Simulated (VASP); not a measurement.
# LiBr: restarted molecular dynamics, 2 variants

LiBr, Fm-3m (no. 225), 8 atoms in the cell. PBE, molecular dynamics; PAW potentials Br, Li (PBE set).

| Restart from | Temperature at the end (K) | The same without a restart (K) | Potential energy at the end (eV/atom) | The same without a restart (eV/atom) | Electronic steps in the first step after the restart | Time (s) |
|---|---|---|---|---|---|---|
| CONTCAR with velocities, WAVECAR read | 230.0 | 230.0 | -3.27321 | -3.27321 | 4 | 92 |
| CONTCAR with velocities, no WAVECAR | 230.0 | 230.0 | -3.27321 | -3.27321 | 12 | 79 |

Limits: 60 fs of 8 atoms are too short for converged averages.

## Input of the first row

INCAR.step1:
```
ALGO = Normal
ANDERSEN_PROB = 0.0
EDIFF = 1E-6
ENCUT = 220
GGA = PE
IBRION = 0
ISIF = 2
ISMEAR = 0
ISYM = 0
KPAR = 2
LASPH = T
LCHARG = F
LREAL = Auto
LWAVE = T
MDALGO = 1
NELM = 60
NELMIN = 4
NSW = 30
POTIM = 1.0
PREC = Normal
RANDOM_SEED = 235513 0 0
SIGMA = 0.05
TEBEG = 600
```

INCAR.step2, as INCAR.step1 but for:
```
- LWAVE = T
+ LWAVE = F
```

KPOINTS:
```
k-points
0
Monkhorst-Pack
  2 2 2
```

POSCAR.step1:
```
LiBr
1.0
    5.5013000000      0.0000000000      0.0000000000
    0.0000000000      5.5013000000      0.0000000000
    0.0000000000      0.0000000000      5.5013000000
Br Li
4 4
Direct
    0.5000000000      0.0000000000      0.0000000000
    0.5000000000      0.5000000000      0.5000000000
    0.0000000000      0.0000000000      0.5000000000
    0.0000000000      0.5000000000      0.0000000000
    0.0000000000      0.0000000000      0.0000000000
    0.0000000000      0.5000000000      0.5000000000
    0.5000000000      0.0000000000      0.5000000000
    0.5000000000      0.5000000000      0.0000000000
```

Commands (each step's output is kept before the next begins):
```
cat potpaw_PBE.64/Br/POTCAR potpaw_PBE.64/Li/POTCAR > POTCAR
cp INCAR.step1 INCAR
cp POSCAR.step1 POSCAR
mpirun -np 2 vasp_std > vasp.out
cp CONTCAR POSCAR
cp INCAR.step2 INCAR
mpirun -np 2 vasp_std > vasp.out
```

Changes of the last row against the first:
```
(step 1)
- LWAVE = True
+ LWAVE = False
```

VASP 6.6.1 took 92 s on 2 cores (Intel Xeon Platinum 8559C (Emerald Rapids)), a shared host.
